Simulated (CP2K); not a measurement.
The system is ZrO2.

```
CELL_PARAMETERS angstrom
6.05305 0.00000 0.00000
3.38962 5.01497 0.00000
-4.72134 -2.50748 2.83918
ATOMIC_POSITIONS crystal
Zr 0.75000 0.25000 0.50000
Zr 0.00000 0.00000 0.00000
O 0.54839 0.04839 0.50000
O 0.95161 0.45161 0.50000
O 0.20161 0.20161 0.00000
O 0.79839 0.79839 0.00000
```

Measurements of this composition are mostly on another form, of space group No. 14.

Base run:

```yaml
Program: CP2K 2026.2
Functional: PBEsol
Potentials_or_basis: GTH_POTENTIALS Zr GTH-PBE-q12, O GTH-PBE-q6; DZVP-MOLOPT-SR-GTH basis
Density_cutoff: 8163 eV
k_mesh: 7 × 7 × 7
Occupations: fermi-dirac, width 0.05 eV
Spin: no spin polarisation
```

Its results: band gap on the k mesh 3.79 eV, indirect (least direct gap 4.04 eV); largest force 0.134 eV/Å.

Problem. The run is repeated on the same cell with these changes: hubbard terms from none to Zr d U = 4.0 eV. What comes out?

Solution. Band gap on the k mesh 4.78 eV, indirect (least direct gap 5.05 eV); largest force 0.187 eV/Å.

The U term pushes filled and empty states of the shell apart.

Caveats: the potentials were made for another functional, which shifts forces and pressure; an odd mesh through Γ misses points on the zone boundary, where band edges often lie; the basis of atomic orbitals isn't converged, which shifts pressures, moduli and gaps; this program's U acts on Mulliken populations of all basis functions of the shell, so it isn't the U of plane-wave codes (some runs); energies scatter by some meV and the pressure isn't listed (some runs).

Run times: two timed runs behind this (inputs of 6 atoms) needed 2.1 min of wall time each, on one thread of Arm Neoverse V2. Launch command: `OMP_NUM_THREADS=1 cp2k.psmp -i zro2_pdos.inp -o zro2_pdos.out`. The hosts were shared with other jobs.
